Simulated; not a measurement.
The cell is COD entry 2106894, as deposited and not checked against the literature; nothing was relaxed.

KFeF$_{3}$: DFT, PBE, all-electron LAPW, scalar-relativistic.

```yaml
crystal:
  lattice:
    - [4.1198, 0.0, 0.0]
    - [0.0, 4.1198, 0.0]
    - [0.0, 0.0, 4.1198]
  atoms:
    - { symbol: K, position: [0.5, 0.5, 0.5] }
    - { symbol: Fe, position: [0.0, 0.0, 0.0], spin: 3.0 }
    - { symbol: F, position: [0.5, 0.0, 0.0] }
    - { symbol: F, position: [0.0, 0.5, 0.0] }
    - { symbol: F, position: [0.0, 0.0, 0.5] }
magnetization:
  spin_polarized: true
kpoints:
  mp_grid: { grid: [8, 8, 8] }
  band_path:
    path:
      - [0.0, 0.0, 0.0]
      - [0.0, 0.5, 0.0]
      - [0.5, 0.5, 0.0]
      - [0.0, 0.0, 0.0]
      - [0.5, 0.5, 0.5]
      - [0.0, 0.5, 0.0]
      - [0.5, 0.5, 0.5]
      - [0.5, 0.5, 0.0]
    npoints: 8
scf:
  occupations: { method: fermi_dirac, width: 0.05 }
hamiltonian:
  xc: pbe
  pseudopotentials: { kind: all_electron, lapw: { basis_error: 0.001 } }
output:
  forces: true
  stress: true
  eigenvalues: true
  fatbands: true
  populations: true
  dos: { projected: true, de: 0.2, e_range: [-14, 8] }
```

Output:

```
K: projections on atomic orbitals take those of the free atom 1s2 2s2 2p6 3s2 3p6 4s1, of charge +0.00 (hamiltonian.pseudopotentials.projection_atoms)
Fe: projections on atomic orbitals take those of the free atom 1s2 2s2 2p6 3s2 3p6 3d6 4s2, of charge +0.00 (hamiltonian.pseudopotentials.projection_atoms)
F: projections on atomic orbitals take those of the free atom 1s2 2s2 2p5, of charge +0.00 (hamiltonian.pseudopotentials.projection_atoms)
LAPW: plane waves up to 10.175 Å⁻¹, error target 1.0e-3 eV per atom; small_component_spin mean_spin; F in spheres of 0.947 Å, 7 of its electrons in bands, Dirac shells []; K in spheres of 1.113 Å, 17 of its electrons in bands, Dirac shells []; Fe in spheres of 1.113 Å, 16 of its electrons in bands, Dirac shells []
Engine: dft
Pseudopotentials: kind: all_electron
Pseudopotential: K, LAPW, valence charge 17, Koelling and Harmon's equation, gaussian nucleus
Pseudopotential: Fe, LAPW, valence charge 16, Koelling and Harmon's equation, gaussian nucleus
Pseudopotential: F, LAPW, valence charge 7, Koelling and Harmon's equation, gaussian nucleus
Functional definition: PBE
  parameter kappa = 0.804
  parameter beta = 0.06672455060314922
  exchange = pbe_x(kappa = kappa, mu = beta*pi^2/3)
  correlation = pbe_c(beta = beta)
Crystal: 5 atoms, lattice volume = 69.924 Å³
Basis set: ecut = 394.46609108741615 eV, 1237 PW (Γ), exchange–correlation at level 2
Bands: 35, of which v1, the nominal top of the filled ones, is band 27 counted from 1 (26 counted from 0)
Symmetry: 48 space group operations
Space group: Pm-3m (ITA 221), of the structure as read, at distance tolerance 4.1e-5 Å
Magnetic group: BNS 221.92 (UNI 1594), of the structure as read, at distance tolerance 4.1e-5 Å
k-points: 35 of 512
Non-local potential: K, projectors of the file, none
Non-local potential: Fe, projectors of the file, none
Non-local potential: F, projectors of the file, none
Initial density: superposition of atomic densities (chi_scale 0.1, normalization cell, long waves kept (reshape's long-wave potential 0.01 eV rms))
Starting moments: Σ|m| = 3 μB on 1 of 5 sites
Initial wavefunctions: plane waves of lowest kinetic energy (no species holds an atomic orbital)
Functional: x = pbe(κ = 0.804, μ = 0.2195149727645171), c = pbe(β = 0.06672455060314922)
iter 1 solved again at ethr=4.76e-3 eV; its pass at ethr=1.00e-1 eV (dr2=2.57e0 eV) is discarded
SCF iter   1: F=—  HF=-59180.044069 eV  |F-HF|=—  |Δ(HF+E_count)|=         —  Δρ=3.78e-2 (↑3.48e-2 ↓3.78e-2)  dr2=2.57e0  dr2_m=3.29e-1  M=4.000 μB ∫|m|=4.001 μB  β_m=0.30  ethr=4.76e-3  ⟨swp⟩=2.0  Hψ=16077  notcnv=0
Mixer restart at iter 1: flushing history
preconditioner: auto → Kerker (q_TF=auto, 2.613 Å⁻¹)  [metal: Δε(μ)=0.074 eV  Ē_g=16.097 eV  σ=0.050 eV  W_gap=0.35  n_scr=18 (ndim 8)  ℏωp=26.6 eV  f_vac=0.023  D(μ)=5.34/eV (n_scr^D=56)]
spin=Collinear: Kerker preconditioning applied to the charge; magnetization (m = ρ↑ − ρ↓) channel mixes plain (no charge-response kernel on spin).
SCF iter   2: F=—  HF=-59178.471254 eV  |F-HF|=—  |Δ(HF+E_count)|=    1.57e0  Δρ=2.21e-2 (↑2.19e-2 ↓2.21e-2)  dr2=9.28e-1  dr2_m=1.48e-1  M=4.000 μB ∫|m|=4.002 μB  β_m=0.46  ethr=4.75e-3  ⟨swp⟩=2.1  Hψ=7359  notcnv=0  defer=2
SCF iter   3: F=—  HF=-59178.257326 eV  |F-HF|=—  |Δ(HF+E_count)|=   2.14e-1  Δρ=1.01e-2 (↑1.01e-2 ↓1.00e-2)  dr2=3.26e-1  dr2_m=1.56e-2  M=4.000 μB ∫|m|=4.007 μB  β_m=0.54  ethr=1.72e-3  ⟨swp⟩=2.9  Hψ=7350  notcnv=0  defer=2
SCF iter   4: F=—  HF=-59178.215297 eV  |F-HF|=—  |Δ(HF+E_count)|=         —  Δρ=3.67e-3 (↑3.67e-3 ↓3.19e-3)  dr2=6.98e-2  dr2_m=1.92e-4  M=4.000 μB ∫|m|=4.013 μB  β_m=0.61  ethr=6.04e-4  ⟨swp⟩=2.9  Hψ=7604  notcnv=0  defer=1
the basis was enlarged: its passes take 1.3 MiB over the memory plan, 2 of 2 planned eigensolver slots
SCF iter   5: F=—  HF=-59178.217155 eV  |F-HF|=—  |Δ(HF+E_count)|=   1.86e-3  Δρ=2.34e-3 (↑2.34e-3 ↓2.21e-3)  dr2=3.34e-2  dr2_m=1.12e-4  M=4.000 μB ∫|m|=4.016 μB  β_m=0.73  ethr=1.29e-4  ⟨swp⟩=2.1  Hψ=7428  notcnv=0  defer=2
SCF iter   6: F=—  HF=-59178.212803 eV  |F-HF|=—  |Δ(HF+E_count)|=   4.35e-3  Δρ=7.64e-4 (↑7.64e-4 ↓6.69e-4)  dr2=4.67e-3  dr2_m=1.44e-5  M=4.000 μB ∫|m|=4.018 μB  β_m=0.86  ethr=6.19e-5  ⟨swp⟩=2.8  Hψ=7414  notcnv=0  defer=1
SCF iter   7: F=—  HF=-59178.211590 eV  |F-HF|=—  |Δ(HF+E_count)|=   1.21e-3  Δρ=3.25e-4 (↑3.16e-4 ↓3.25e-4)  dr2=6.61e-4  dr2_m=9.52e-8  M=4.000 μB ∫|m|=4.018 μB  β_m=0.93  ethr=8.65e-6  ⟨swp⟩=2.1  Hψ=7285  notcnv=0  defer=1
iter 8 solved again at ethr=8.06e-8 eV; its pass at ethr=1.22e-6 eV (dr2=4.35e-5 eV) is discarded
SCF iter   8: F=—  HF=-59178.211456 eV  |F-HF|=—  |Δ(HF+E_count)|=   1.34e-4  Δρ=9.98e-5 (↑8.43e-5 ↓9.98e-5)  dr2=4.34e-5  dr2_m=1.04e-7  M=4.000 μB ∫|m|=4.018 μB  β_m=0.94  ethr=8.06e-8  ⟨swp⟩=2.0  Hψ=11898  notcnv=0
SCF iter   9: F=—  HF=-59178.211446 eV  |F-HF|=—  |Δ(HF+E_count)|=   1.05e-5  Δρ=1.95e-5 (↑1.95e-5 ↓1.95e-5)  dr2=1.20e-6  dr2_m=8.89e-9  M=4.000 μB ∫|m|=4.018 μB  β_m=0.86  ethr=8.03e-8  ⟨swp⟩=3.0  Hψ=7130  notcnv=0
SCF iter  10: F=—  HF=-59178.211446 eV  |F-HF|=—  |Δ(HF+E_count)|=   3.19e-7  Δρ=8.45e-6 (↑8.45e-6 ↓7.70e-6)  dr2=1.63e-7  dr2_m=3.07e-10  M=4.000 μB ∫|m|=4.018 μB  β_m=0.93  ethr=2.23e-9  ⟨swp⟩=3.0  Hψ=7672  notcnv=0
SCF iter  11: F=—  HF=-59178.211446 eV  |F-HF|=—  |Δ(HF+E_count)|=   1.64e-7  Δρ=4.44e-6 (↑3.17e-6 ↓4.44e-6)  dr2=6.01e-8  dr2_m=4.03e-10  M=4.000 μB ∫|m|=4.018 μB  β_m=0.82  ethr=3.01e-10  ⟨swp⟩=3.0  Hψ=7670  notcnv=0
SCF iter  12: F=-59178.211446 eV  HF=-59178.211446 eV  |F-HF|=1.73e-9  |Δ(HF+E_count)|=   2.31e-8  Δρ=1.45e-6 (↑1.31e-6 ↓1.45e-6)  dr2=9.25e-9  dr2_m=1.14e-11  M=4.000 μB ∫|m|=4.018 μB  ethr=1.11e-10  ⟨swp⟩=2.9  Hψ=7218  notcnv=0
SCF 1 converged in 12 iterations: F = -59178.211446 eV  dr2 = 9.25e-9
NSCF: frozen V_eff on 57 k-points
Symmetry: 12 space group operations
k-points: 65 of 512
Initial density: read from a saved state, or passed on in memory by an earlier SCF of this step, an earlier step, the calling program or the single point that the run made first
Starting moments: Σ|m| = 3 μB on 1 of 5 sites; this step starts from the density that it was given
Initial wavefunctions: those read from a saved state, or passed on in memory by an earlier step or the calling program
iter 1 solved again at ethr=1.59e-11 eV; its pass at ethr=1.85e-6 eV (dr2=8.57e-9 eV) is discarded
SCF iter   1: F=—  HF=-59178.211446 eV  |F-HF|=—  |Δ(HF+E_count)|=         —  Δρ=1.41e-6 (↑1.26e-6 ↓1.41e-6)  dr2=8.57e-9  dr2_m=1.14e-11  M=4.000 μB ∫|m|=4.018 μB  ethr=1.59e-11  ⟨swp⟩=5.5  Hψ=23869  notcnv=0
the basis was enlarged: its passes take 1.3 MiB over the memory plan, 2 of 2 planned eigensolver slots
preconditioner: auto → Kerker (q_TF=auto, 2.613 Å⁻¹)  [metal: Δε(μ)=0.103 eV  Ē_g=15.111 eV  σ=0.050 eV  W_gap=0.47  n_scr=18 (ndim 8)  ℏωp=26.6 eV  f_vac=0.103  D(μ)=4.05/eV (n_scr^D=32)]
spin=Collinear: Kerker preconditioning applied to the charge; magnetization (m = ρ↑ − ρ↓) channel mixes plain (no charge-response kernel on spin).
SCF iter   2: F=—  HF=-59178.220358 eV  |F-HF|=—  |Δ(HF+E_count)|=   8.91e-3  Δρ=3.63e-4 (↑3.63e-4 ↓1.80e-4)  dr2=1.55e-4  dr2_m=1.20e-5  M=4.000 μB ∫|m|=4.016 μB  ethr=1.85e-6  ⟨swp⟩=3.2  Hψ=16113  notcnv=0
iter 3 solved again at ethr=1.62e-8 eV; its pass at ethr=1.85e-6 eV (dr2=8.74e-6 eV) is discarded
SCF iter   3: F=—  HF=-59178.220463 eV  |F-HF|=—  |Δ(HF+E_count)|=   1.05e-4  Δρ=7.53e-5 (↑5.18e-5 ↓7.53e-5)  dr2=8.73e-6  dr2_m=1.62e-7  M=4.000 μB ∫|m|=4.016 μB  ethr=1.62e-8  ⟨swp⟩=2.0  Hψ=21909  notcnv=0
SCF iter   4: F=—  HF=-59178.220440 eV  |F-HF|=—  |Δ(HF+E_count)|=   2.35e-5  Δρ=6.70e-6 (↑5.32e-6 ↓6.70e-6)  dr2=8.33e-8  dr2_m=5.45e-9  M=4.000 μB ∫|m|=4.016 μB  ethr=2.05e-7  ⟨swp⟩=2.0  Hψ=12836  notcnv=0
this SCF's setup event announced max_iter 4: a cap that the engine derives, which gives way to 188 iterations because this look along open shells stands lower than the state that it set out from. From here on the SCF can send more iterations than it announced.
SCF iter   5: F=-59178.220440 eV  HF=-59178.220440 eV  |F-HF|=7.94e-9  |Δ(HF+E_count)|=   9.61e-8  Δρ=5.52e-7 (↑4.28e-7 ↓5.52e-7)  dr2=2.81e-10  dr2_m=6.06e-11  M=4.000 μB ∫|m|=4.016 μB  ethr=1.04e-9  ⟨swp⟩=2.0  Hψ=12838  notcnv=0
iter 6 did not close the SCF: its close was put off for a basis of augmented plane waves that was refined there (scf_convergence_deferred on its scf_iter line)
SCF iter   6: F=-59178.220440 eV  HF=-59178.220440 eV  |F-HF|=4.71e-9  |Δ(HF+E_count)|=  9.75e-10  Δρ=6.28e-7 (↑4.34e-7 ↓6.28e-7)  dr2=3.28e-10  dr2_m=8.56e-11  M=4.000 μB ∫|m|=4.016 μB  ethr=9.45e-12 (applied; sched 1.00e-12)  ⟨swp⟩=3.2  Hψ=15824  notcnv=0
SCF iter   7: F=—  HF=-59178.220493 eV  |F-HF|=—  |Δ(HF+E_count)|=         —  Δρ=3.61e-7 (↑3.61e-7 ↓2.81e-7)  dr2=9.15e-11  dr2_m=2.55e-11  M=4.000 μB ∫|m|=4.016 μB  ethr=1.53e-11  ⟨swp⟩=3.0  Hψ=13145  notcnv=0
the basis was enlarged: its passes take 1.8 MiB over the memory plan, 2 of 2 planned eigensolver slots
SCF iter   8: F=-59178.220493 eV  HF=-59178.220493 eV  |F-HF|=4.07e-10  |Δ(HF+E_count)|=   3.62e-7  Δρ=1.69e-7 (↑1.28e-7 ↓1.69e-7)  dr2=4.17e-11  dr2_m=4.64e-12  M=4.000 μB ∫|m|=4.016 μB  ethr=2.45e-10  ⟨swp⟩=2.0  Hψ=12836  notcnv=0
SCF iter   9: F=-59178.220493 eV  HF=-59178.220493 eV  |F-HF|=9.46e-11  |Δ(HF+E_count)|=   3.33e-9  Δρ=1.95e-7 (↑1.32e-7 ↓1.95e-7)  dr2=5.10e-11  dr2_m=5.53e-12  M=4.000 μB ∫|m|=4.016 μB  ethr=7.94e-12 (applied; sched 1.00e-12)  ⟨swp⟩=3.0  Hψ=13274  notcnv=0
SCF 2 converged in 9 iterations: F = -59178.220493 eV  dr2 = 5.10e-11
iter 1 solved again at ethr=1.00e-12 eV; its pass at ethr=1.00e-1 eV (dr2=5.10e-11 eV) is discarded
SCF iter   1: F=—  HF=-59178.220493 eV  |F-HF|=—  |Δ(HF+E_count)|=         —  Δρ=1.95e-7 (↑1.31e-7 ↓1.95e-7)  dr2=5.07e-11  dr2_m=5.53e-12  M=4.000 μB ∫|m|=4.016 μB  β_m=0.30  ethr=9.67e-12 (applied; sched 1.00e-12)  ⟨swp⟩=9.0  Hψ=24728  notcnv=0
the basis was enlarged: its passes take 1.8 MiB over the memory plan, 2 of 2 planned eigensolver slots
preconditioner: auto → Kerker (q_TF=auto, 2.613 Å⁻¹)  [metal: Δε(μ)=0.012 eV  Ē_g=15.117 eV  σ=0.050 eV  W_gap=0.06  n_scr=18 (ndim 8)  ℏωp=26.6 eV  f_vac=0.101  D(μ)=3.74/eV (n_scr^D=32)]
spin=Collinear: Kerker preconditioning applied to the charge; magnetization (m = ρ↑ − ρ↓) channel mixes plain (no charge-response kernel on spin).
SCF iter   2: F=-59178.220493 eV  HF=-59178.220493 eV  |F-HF|=6.55e-11  |Δ(HF+E_count)|=  1.53e-10  Δρ=1.17e-7 (↑8.74e-8 ↓1.17e-7)  dr2=1.29e-11  dr2_m=3.07e-12  M=4.000 μB ∫|m|=4.016 μB  ethr=7.56e-12 (applied; sched 1.00e-12)  ⟨swp⟩=2.0  Hψ=12836  notcnv=0
SCF 3 converged in 2 iterations: F = -59178.220493 eV  dr2 = 1.29e-11
NSCF: frozen V_eff on 57 k-points
SCF converged after 2 iterations
Magnetization: 4.0000 μB (29.0000 up, 25.0000 down)
Absolute magnetization: 4.0157 μB (∫|ρ↑−ρ↓|)
Spin contamination: 0.0060 ħ² per cell (⟨S²⟩ above its minimum at these occupations)
Per-site moments (μB) at R_I (Å): [(-0.0006716905343928659, 1.1133153333885446), (3.6125076473002586, 1.1133153333885446), (0.08738211513789462, 0.9465846359165536), (0.08738211513789462, 0.9465846359165536), (0.08738211513789462, 0.9465846359165536)]
Free energy (F): -59178.220493 eV
Harris-Foulkes:  -59178.220493 eV  (|F-HF|=6.55e-11)
Internal energy: -59178.190264 eV  (E = F + TS)
E sigma→0 (E₀):  -59178.205379 eV
Entropy (-TS):   -0.030229 eV (-6.046 meV/atom)
Fermi energy:    8.324032 eV
--- Per-component energies (eV) ---
  E_band       = -2824.774613
  E_kinetic    = 59764.383915
  E_xc         = -3285.658435
  E_electrostatic = -115656.915744  (all electrons and nuclei)
  E_smearing   = -0.030229  (= −TS)
  E_closure    = 0.000000  (closes the sum)
  E_atoms      = -59151.142578  (free atoms, spherical and without spin; not in F)
  Σ components = -59178.220493   (vs F -59178.220493, Δ=0.00e0)
  Basis errors (estimates in eV, not in F): energy 4.7e-4 per atom: plane waves 4.2e-4 (2.4e-4 summed), levels above the bands 1.6e-66, relativity 2.6e-7, radial functions 4.4e-5, core shells 1.5e-6; eigenvalues (radial functions only) 2.5e-5; not estimated: angular momenta, meshes, grids; target (lapw.basis_error) 1.0e-3; muffin-tin radii F 0.947 Å, K 1.113 Å, Fe 1.113 Å
--- Forces (eV/Å), atoms counted from 1 ---
  atom   1  K      0.00000000     0.00000000    -0.00000000
  atom   2  Fe     0.00000000    -0.00000000     0.00000000
  atom   3  F      0.00000000     0.00000000    -0.00000000
  atom   4  F      0.00000000    -0.00000000    -0.00000000
  atom   5  F     -0.00000000    -0.00000000    -0.00000000
  max |Σ_I F_I| component: 8.15e-30 eV/Å
--- Stress (GPa, compression-positive) ---
        2.518265       0.141721       0.141721
        0.141721       2.518265       0.141721
        0.141721       0.141721       2.518265
  P = ⅓ Tr σ = 2.5183 GPa (25.183 kbar)
--- Band table (eV; the first three rows and the last of 130) ---
  k-point 0 ↑: bands = ["-340.3650", "-267.0645", "-267.0639", "-267.0639", "-81.5659", "-47.9385", "-47.4930", "-47.4930", "-22.4609", "-16.7677", "-16.2839", "-16.2839", "-5.9453", "-5.9374", "-5.9374", "0.8832", "0.9106", "0.9106", "2.6150", "2.6150", "2.6300", "2.7976", "2.8020", "2.8020", "4.3936", "5.0082", "5.0082", "5.0634", "5.0634", "9.5478", "13.3647", "13.3647", "15.6589", "15.6962", "15.6962"]
  k-point 1 ↑: bands = ["-340.3650", "-267.0645", "-267.0639", "-267.0639", "-81.5659", "-47.9386", "-47.4932", "-47.4930", "-22.4585", "-16.7513", "-16.2929", "-16.2830", "-5.9436", "-5.9354", "-5.9324", "0.7740", "0.9085", "0.9259", "2.5314", "2.5562", "2.5924", "2.5938", "2.7580", "2.7599", "4.4699", "5.0483", "5.0611", "5.1112", "5.3050", "9.8187", "13.4833", "13.4947", "15.6572", "15.6864", "15.7107"]
  k-point 2 ↑: bands = ["-340.3650", "-267.0645", "-267.0639", "-267.0639", "-81.5659", "-47.9387", "-47.4935", "-47.4930", "-22.4528", "-16.7093", "-16.3167", "-16.2811", "-5.9449", "-5.9248", "-5.9202", "0.4732", "0.9494", "0.9681", "2.2391", "2.3141", "2.3641", "2.5246", "2.7051", "2.7074", "4.5948", "5.0635", "5.1663", "5.3290", "5.7374", "10.5636", "13.7099", "13.7799", "15.6372", "15.6614", "15.7632"]
  k-point 64 ↓: bands = ["-340.3651", "-267.0646", "-267.0641", "-267.0641", "-77.3721", "-43.6220", "-43.5069", "-43.5069", "-22.4250", "-16.1935", "-16.1923", "-16.1923", "-6.0774", "-6.0704", "-6.0704", "-0.3295", "1.3387", "1.3387", "1.5594", "1.5594", "1.5764", "3.2840", "3.2840", "3.2907", "8.7055", "8.7055", "9.1333", "10.9117", "10.9117", "13.5082", "13.5086", "13.5086", "16.5270", "16.9256", "16.9256"]
--- Löwdin populations: 5 sites ---
  site symbol       q [e]    m [muB]
     0      K     18.1861     0.0006
     1     Fe     24.6505     3.7059
     2      F      9.6662     0.0954
     3      F      9.6662     0.0954
     4      F      9.6662     0.0954
  spilling = 0.002292 (of n_electrons = 72.000000)
```

populations.tsv:

```
# site	symbol	l	j	q_up	q_dn
# orbitals = lowdin
# n_electrons = 72.000000
# spilling = 0.002292
# projection_atom_K: 1s2 2s2 2p6 3s2 3p6 4s1
# projection_atom_Fe: 1s2 2s2 2p6 3s2 3p6 3d6 4s2
# projection_atom_F: 1s2 2s2 2p5
0	K	0_1S	-	0.999995	0.999995
0	K	0_2S	-	0.999667	0.999663
0	K	0_3S	-	0.988785	0.988612
0	K	0_4S	-	0.111134	0.111102
0	K	1_2P	-	2.999991	2.999991
0	K	1_3P	-	2.993739	2.993380
1	Fe	0_1S	-	0.999995	0.999995
1	Fe	0_2S	-	0.999750	0.999757
1	Fe	0_3S	-	0.993907	0.994212
1	Fe	0_4S	-	0.199070	0.174512
1	Fe	1_2P	-	2.999996	2.999996
1	Fe	1_3P	-	2.999283	2.998875
1	Fe	2_3D	-	4.986169	1.304947
2	F	0_1S	-	0.999779	0.999731
2	F	0_2S	-	0.966865	0.956530
2	F	1_2P	-	2.914134	2.829112
3	F	0_1S	-	0.999779	0.999731
3	F	0_2S	-	0.966865	0.956530
3	F	1_2P	-	2.914134	2.829112
4	F	0_1S	-	0.999779	0.999731
4	F	0_2S	-	0.966865	0.956530
4	F	1_2P	-	2.914134	2.829112
```

Semilocal functionals without U often leave such compounds metallic or with too small a gap, and the real magnetic order may differ.

Other magnetic orders may lie lower; this is the state that the run reached.

Timing: the run behind this (5 atoms in its input) took 6.5 min of wall time on 2 threads (processor not recorded). The program was a development build.
